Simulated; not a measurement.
## Sr2Ir under changes of volume

One of the cells (31.422 Å³/atom); the others are scaled copies at fixed shape and fractional positions:

```
Ir Sr
1.0
     0.00000    3.61223    3.61223
     3.61223    0.00000    3.61223
     3.61223    3.61223    0.00000
Ir Sr
1 2
Direct
  0.00000 0.00000 0.00000
  0.25000 0.25000 0.25000
  0.75000 0.75000 0.75000
```

The cell comes from a database or a generator and needn't be the stable form of this composition.

* Program: an electronic-structure code
* Functional: PBE
* Potentials or basis: built-in PAW
* Cutoff: 420 eV (not typed: the program's choice for these potentials)
* k mesh: 7 × 7 × 7
* Occupations: fermi-dirac, width 0.05 eV
* Spin: no spin polarisation

| volume (Å³/atom) | energy over the lowest point (meV/atom) | pressure (GPa) |
| --- | --- | --- |
| 29.537 | 24.62 | 3.5 |
| 30.165 | 12.96 | 2.5 |
| 30.794 | 5.22 | 1.5 |
| 31.422 | ? | ? |
| 32.050 | 0.00 | -0.1 |
| 32.679 | 1.88 | -0.8 |
| 33.307 | 6.37 | -1.4 |

Q: What does the run at 31.422 Å³/atom give?

A: Energy over the lowest point 1.01 meV/atom; pressure 0.7 GPa.

Worked out: A Birch-Murnaghan fit of order 3 (a polynomial in V^(-2/3)) to the other rows has its minimum at 31.95 Å³/atom with B0 = V·E''(V) = 38 GPa and B' = 4.1. It gives 1.01 meV/atom at 31.422 Å³/atom, against the run's 1.01, and -dE/dV = 0.7 GPa, against 0.7.

Energies are extrapolated to zero smearing.

Cost: 7 timed runs behind this (PBE single point; inputs of 3 atoms) needed 1 to 1.5 s of wall time each (median 1.1 s), on 2 threads of AMD EPYC 7B13 (Zen 3). Launch command: `dft run input.yaml --threads 2 --pin off --max-ram 5120MiB --backend cpu --events-out ev --progress --plain --runs-dir out`. The hosts were shared, so the times are rough. The program was a development build.
